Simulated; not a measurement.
NaTaO3: pressure against volume

NaTaO3, Pm-3m, a = 3.977 Å. The structure is a COD entry; whether it is the stable form wasn't checked. The program: PBE, PAW, 420 eV, Γ-centred 8×8×8 mesh on 5 atoms, Gaussian smearing 0.02 eV; no spin polarisation. Symmetry fixes shape and atoms, so the cell is only scaled; pressure is positive in compression.

| V (Å³/atom) | P (GPa) |
| --- | --- |
| 11.070 | 32.79 |
| 11.447 | ? |
| 11.825 | 13.77 |
| 12.202 | 6.33 |
| 12.579 | 0.01 |
| 12.957 | -5.37 |
| 13.334 | -9.95 |
| 13.837 | -14.99 |

Q: Take V0 = 12.579 Å³/atom, count pressures from its P0 = 0.01 GPa, fit the third-order Birch–Murnaghan form to the other rows, and predict the missing pressure.

A: With the Eulerian strain f = ½[(V0/V)^(2/3) − 1] and y = (P − P0)/[3f(1 + 2f)^(5/2)], the form is the line y = B0 + 1.5 B0 (B0′ − 4) f. Rows (f, y): 0.04446, 198.6; 0.02103, 196.8; 0.01025, 195.4; -0.00977, 192.8; -0.01906, 192.0; -0.03078, 190.4. Means f = 0.002688, y = 194.33; Σ(Δf)² = 0.003887, ΣΔfΔy = 0.4330; the slope is their ratio. y = 194.0 + 111.4 f GPa, so B0 = 194.0 GPa and B0′ = 4 + 2 × (111.4)/(3 × 194.0) = 4.38. At V = 11.447, f = 0.03244, y = 197.61 and P = 22.51 GPa. The run gave 22.51 GPa, the same to the digits shown.

Spin–orbit coupling is left out, which can shift energies with elements as heavy as these.

Symmetry holds off the tilts and polar distortions that many cubic perovskites undergo.

Cost: 8 runs of about 0.82 core-minutes in all, on Arm Neoverse V1 (shared hosts).